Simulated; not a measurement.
# HfS2: the cost of one run

Method: DFT PBEsol, scalar-relativistic, plane waves, PAW.

5 further runs of the same task are left out: 1 that didn't finish, 4 set aside as unsound or not needed.

## (1) The structure to begin with

Symmetry: P-3m1, No. 164, trigonal system. Conventional cell: a = 3.593 Å, b = 3.593 Å, c = 5.948 Å, α = 90.00°, β = 90.00°, γ = 120.00°. Hf (site symmetry -3m) is surrounded by 6 S at 2.53 Å. S (site symmetry 3m) is surrounded by 3 Hf at 2.53 Å.

Structure file:

```xyz
3
Lattice="3.5930 0.0000 0.0000 -1.7965 3.1116 0.0000 0.0000 0.0000 5.9482" Properties=species:S:1:pos:R:3 pbc="T T T"
Hf    0.0000    0.0000    0.0000
S     1.7965    1.0372    4.4988
S     0.0000    2.0744    1.4494
```

It goes back to an entry of the Materials Project.

It is the result of an earlier relaxation at this level (volume 22.17 Å³/atom; gap on the mesh: 0.96 eV).

## (2) What is varied

The energy is mapped over two normal modes frozen in (zone-centre modes of the cell shown).

- amplitude of mode 4 (150 cm⁻¹), largest displacement: 11 values from −0.129 to 0.129 Å
- amplitude of mode 5 (150 cm⁻¹), largest displacement: 11 values from −0.129 to 0.129 Å

Nothing else is relaxed (the cell and all other modes fixed). Energies count from the relaxed high-symmetry cell. Points are written as (first, second).

The modes come from a phonon run on the reference cell, made beforehand.

Displacement patterns for an amplitude of 1 (Å):

```tsv
atom	x1	y1	z1	x2	y2	z2
Hf1	-0.359	0.000	0.000	0.000	-0.359	0.000
S2	1.000	0.000	0.000	0.000	1.000	0.000
S3	1.000	0.000	0.000	0.000	1.000	0.000
```

## (3) Point (−0.129 Å, −0.026 Å)

File input.yaml:

```yaml
crystal:
  lattice:
    - [3.5929669997, 0.0, 0.0]
    - [-1.7964834999, 3.1116006967, 0.0]
    - [0.0, 0.0, 5.9481930315]
  atoms:
    - { symbol: Hf, position: [0.0143872864, 0.0029786559, 0.0] }
    - { symbol: S, position: [0.6266174157, 0.325041781, 0.7563336358] }
    - { symbol: S, position: [0.2932840824, 0.6583751143, 0.2436663642] }
basis:
  ecutwfc: 420
kpoints:
  mp_grid: { grid: [9, 9, 6] }
hamiltonian:
  xc: pbesol
  pseudopotentials: { kind: paw, paw: { folder: soft_1 } }
scf:
  occupations: { method: gaussian, width: 0.05 }
output:
  forces: true
  stress: true
  eigenvalues: true
```

Command:

```console
$ dft run input.yaml --threads 1 --pin off --max-ram 2048MiB --backend cpu --events-out ev --progress --plain --runs-dir out
```

**Question.** How long does this run take on 1 thread of Intel Xeon 6975P-C (Granite Rapids), shared host, and how much memory does it need?

About 20 s, with a peak of 0.65 GiB.
